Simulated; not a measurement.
# SiO₂: kick along a soft mode, then relaxed

Level of theory: DFT r2SCAN, scalar-relativistic, plane waves, PAW. Settings: plane waves to 500 eV, k-mesh 6×6×4 (Γ-centred), Gaussian smearing 0.05 eV. No spin polarisation. Energies are free energies at this smearing, counted from the undisturbed cell; pressure is positive in compression.

The undisturbed cell (relaxed at this level):

```
Si O
1.0
     5.05968    0.00000    0.00000
    -2.52984    4.38181    0.00000
     0.00000    0.00000    5.54109
Si O
3 6
Direct
  0.00000 0.50000 0.33333
  0.50000 0.50000 0.66667
  0.50000 0.00000 0.00000
  0.58350 0.79175 0.83333
  0.79175 0.58350 0.50000
  0.79175 0.20825 0.16667
  0.41650 0.20825 0.83333
  0.20825 0.41650 0.50000
  0.20825 0.79175 0.16667
```

The atoms are moved along a zone-centre mode of 75i cm⁻¹ (Å):

```csv
atom,ux,uy,uz
Si1,0.027,-0.046,0.000
Si2,0.027,0.046,0.000
Si3,-0.053,0.000,0.000
O4,-0.056,0.097,-0.100
O5,0.112,0.000,0.100
O6,-0.056,-0.097,0.100
O7,-0.056,0.097,0.100
O8,0.112,0.000,-0.100
O9,-0.056,-0.097,-0.100
```

Cell and atoms are then relaxed.

Question: Does the relaxation return to the undisturbed structure?

Answer: No. It ends 10.3 meV/atom below it. The final space group reads P3_121 (tolerance 0.01 Å) and the volume changes by -7.63 %.

Final structure:

```
Si O
1.0
     4.91921    0.00000    0.00000
    -2.45961    4.26016    0.00000
     0.00000    0.00000    5.41493
Si O
3 6
Direct
  0.00000 0.46883 0.33333
  0.53117 0.53117 0.66667
  0.46883 0.00000 0.00000
  0.58690 0.85616 0.78438
  0.85616 0.58690 0.54896
  0.73075 0.14384 0.21562
  0.41310 0.26925 0.88229
  0.26925 0.41310 0.45104
  0.14384 0.73075 0.11771
```

The relaxation, step by step (energy from the first step; small jumps at an unchanged geometry come where the plane waves are selected anew for the new cell):

```csv
step,ΔE (meV/atom),largest force component (eV/Å),pressure (GPa)
1,0.0,0.065,-1.90
2,-0.7,0.034,-0.99
3,-1.1,0.048,0.14
4,-3.8,0.286,0.41
5,-2.0,0.652,-4.27
6,-8.0,0.133,0.16
7,-9.1,0.049,0.16
8,-9.3,0.002,-0.02
9,-8.7,0.002,0.02
```

Cost: 1 run of about 1.3 core-minutes, on Intel Xeon 6975P-C (Granite Rapids) (shared hosts).